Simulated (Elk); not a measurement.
**Deep levels in LaMg$_{3}$**

```
La Mg
1.0
    -2.64044    2.64044    3.74527
     2.64044   -2.64044    3.74527
     2.64044    2.64044   -3.74527
La Mg
1 3
Direct
  0.00000 0.00000 0.00000
  0.50000 0.50000 0.00000
  0.25000 0.75000 0.50000
  0.75000 0.25000 0.50000
```

Atom numbers follow the list: La1, Mg2, Mg3, Mg4.

The cell is the one relaxed in the Materials Project (mp-2306), not relaxed further here; entries there can be hypothetical.

Theory: DFT, PBE, all-electron APW+lo, Dirac cores, scalar-relativistic bands in Elk 11.2.3 with local patches.

Settings: a Γ-centred 8×8×8 k mesh, Fermi–Dirac smearing of 0.0816 eV, R·Kmax = 8 on the mean sphere radius, lmax = 10, no spin polarisation; local orbitals for empty d or f shells were added to the species files; no run of a second program bears this one out, and levels, gaps and moments can depend on Elk's basis and start.

Levels are Kohn–Sham eigenvalues in eV below the Fermi level. Cores are solved by the Dirac equation on point nuclei, without Breit or QED terms; the bands are scalar-relativistic. These are initial-state values: measured binding energies are usually larger (except deep s levels of the heaviest atoms), while splittings and shifts carry over better.

La1 (sphere radius 2.80 bohr, 54.64 e inside): 1s 38713.7, 2s 6155.0, 2p1/2 5804.2, 2p3/2 5391.0, 3s 1311.43, 3p1/2 1163.59, 3p3/2 1083.07, 3d3/2 824.26, 3d5/2 807.03, 4s 259.76, 4p1/2 205.38, 4p3/2 188.26, 4d3/2 99.15, 4d5/2 96.18
Mg2 (sphere radius 2.20 bohr, 10.45 e inside): 1s 1255.34
Mg3 (sphere radius 2.20 bohr, 10.50 e inside): 1s 1255.30

Problem. What are the spin–orbit splittings of the core shells of La1?

Solution. 2p 413.2 eV, 3p 80.5 eV, 3d 17.2 eV, 4p 17.1 eV, 4d 3.0 eV.

Timing: the Elk run behind this (4 atoms in its input) took 9.2 min of wall time on one thread of Arm Neoverse N1. Launch command: `OMP_NUM_THREADS=1 elk`. The host was shared with other jobs, which can slow a run.
